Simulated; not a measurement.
ScHO2: equation of state with PBE

The system is ScHO2.

```
Sc O H
1.0
     3.40191    0.00000    0.00000
     0.60276    3.81033    0.00000
     1.04411    0.34345    7.08719
Sc O H
2 4 2
Direct
  0.43456 0.80680 0.30637
  0.58882 0.18785 0.68356
  0.95756 0.84786 0.16332
  0.05860 0.15934 0.84116
  0.70577 0.70492 0.57230
  0.28446 0.29203 0.43124
  0.01992 0.03081 0.97563
  0.02857 0.47248 0.48693
```

The cell comes from a database or a generator and needn't be the stable form of this composition.

```yaml
Program: an electronic-structure code
Task: equation of state
Functional: PBE
Potentials_or_basis: built-in PAW
Cutoff: 420 eV
Density_cutoff: 1680 eV
k_mesh: 8 × 7 × 4
Occupations: fermi-dirac, width 0.05 eV
Spin: no spin polarisation
```

```
Equilibrium volume                        : 11.50 Å³/atom
Bulk modulus at fixed shape and positions : 132 GPa
Pressure derivative of the bulk modulus   : 4.0
```

Energy against volume, from the lowest point:
```
volume (Å³/atom)  energy (meV/atom)
          10.794              19.59
          11.024               8.55
          11.254               2.15
          11.483               0.00
          11.713               1.63
          11.943               6.73
          12.172              14.97
```

All runs of the series together: 50 s on 4 threads of Arm Neoverse V2, on a shared host.

Caveat: the cell was scaled at fixed shape and fractional positions, which overstates the stiffness of a crystal with free parameters, most of all of layers and chains.
